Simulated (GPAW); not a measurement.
Here is a GPAW 26.7.0 calculation.

File run.py:

```python
from ase import Atoms
from ase.dft.bandgap import bandgap
from ase.io import write
from ase.units import GPa
from ase.parallel import parprint
from gpaw import GPAW, PW, setup_paths

setup_paths.insert(0, '.')

atoms = Atoms(['Nb', 'Sr', 'O', 'O', 'O'],
              cell=[[4.0696897567, 0.0, 0.0],
                    [0.0, 4.0696897567, 0.0],
                    [0.0, 0.0, 4.0696897567]],
              scaled_positions=[[0.000852, -0.009353, 0.006492],
                                [0.500788, 0.515094, 0.495185],
                                [0.509534, -0.015036, 0.004498],
                                [-0.005743, -0.002165, 0.503319],
                                [-0.01634, 0.500679, -0.011323]],
              pbc=True)

calc = GPAW(mode=PW(800),
            xc='PBEsol',
            kpts={'size': (7, 7, 7), 'gamma': True},
            occupations={'name': 'fermi-dirac', 'width': 0.05},
            nbands=37,
            convergence={'density': 1e-05, 'energy': 1e-05},
            maxiter=150,
            txt='gpaw.txt')
atoms.calc = calc
energy = atoms.get_potential_energy()
forces = atoms.get_forces()
stress = atoms.get_stress()
calc.write('gs.gpw')
write('result.traj', atoms)
parprint(f'Energy: {energy:.6f} eV')
parprint('Forces (eV/A):')
parprint(forces.round(4))
parprint('Stress (GPa):', (stress / GPa).round(3))
parprint('Fermi level:', round(calc.get_fermi_level(), 4), 'eV')
parprint(f'Gap: {bandgap(calc)[0]:.4f} eV, direct: {bandgap(calc, direct=True)[0]:.4f} eV')
```

Potentials or basis: PAW data sets generated in the run's folder for this functional, pw.

The run is started by

```bash
$ gpaw-setup -f PBEsol Nb O Sr
$ OMP_NUM_THREADS=1 mpirun -n 4 gpaw python run.py
```

**Question.** Predict the largest force.

**Answer.** 0.855 eV/Å.

**Question.** Estimate the band gap on the k mesh.

**Answer.** None (metal or under the smearing width).

**Question.** What does it give for the pressure?

**Answer.** -7.2 GPa.

Stress tensor (GPa, compression positive):
```
-7.18 -0.08 -0.02
-0.08 -7.02 -0.07
-0.02 -0.07 -7.34
```

Caveat: an odd number of electrons without spin polarisation forces a metal; a magnetic or distorted state may lie lower.

Run time: the PBEsol single point behind this (5 atoms in its input) took 94 s on 4 MPI ranks of Arm Neoverse V2. The host was shared with other jobs, which can slow a run.
